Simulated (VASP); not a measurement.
A run of VASP 6.6.1 is set up as follows.

INCAR

```
PREC = Accurate
ENCUT = 500
EDIFF = 1E-7
ISMEAR = -1
SIGMA = 0.02
LREAL = F
LASPH = T
NELM = 100
ALGO = Normal
ISIF = 2
LWAVE = F
LCHARG = F
ISPIN = 2
MAGMOM = 0 2.5 2.5 0 0
LORBIT = 11
LMAXMIX = 4
GGA = PS
LEFG = T
```

Contents of KPOINTS:

```
regular mesh
0
Gamma
  6 6 6
```

The input POSCAR:

```
SrFe2As2
1.0
    0.0000000000      2.7891500000      6.1482500000
    2.7587500000      0.0000000000      6.1482500000
    2.7587500000      2.7891500000      0.0000000000
Sr Fe As
1 2 2
Direct
    0.0000000000      0.0000000000      0.0000000000
    0.7500000000      0.7500000000      0.7500000000
    0.2500000000      0.2500000000      0.2500000000
    0.3612000000      0.3612000000      0.6388000000
    0.6388000000      0.6388000000      0.3612000000
```

Potentials or basis: VASP PAW PBE potentials, release 64 (Sr_sv, Fe, As).

Launch:

```bash
$ cat potpaw_PBE.64/Sr_sv/POTCAR potpaw_PBE.64/Fe/POTCAR potpaw_PBE.64/As/POTCAR > POTCAR
$ mpirun -np 1 vasp_std > vasp.out
```

Question: What does it give for the band gap on the k mesh?

Answer: None (metal or under the smearing width).

Question: Estimate the pressure.

Answer: -8.6 GPa.

Stress tensor (GPa, compression positive):
```
-8.37  0.00  0.00
 0.00 -8.92  0.00
 0.00  0.00 -8.44
```

Caveat: the PAW data sets were made with another functional, which shifts forces and pressure a little.

Cost: the VASP run behind this (5 atoms in its input) took 2.9 min of wall time on one MPI rank of Intel Xeon 6975P-C (Granite Rapids). The host was shared with other jobs, which can slow a run.
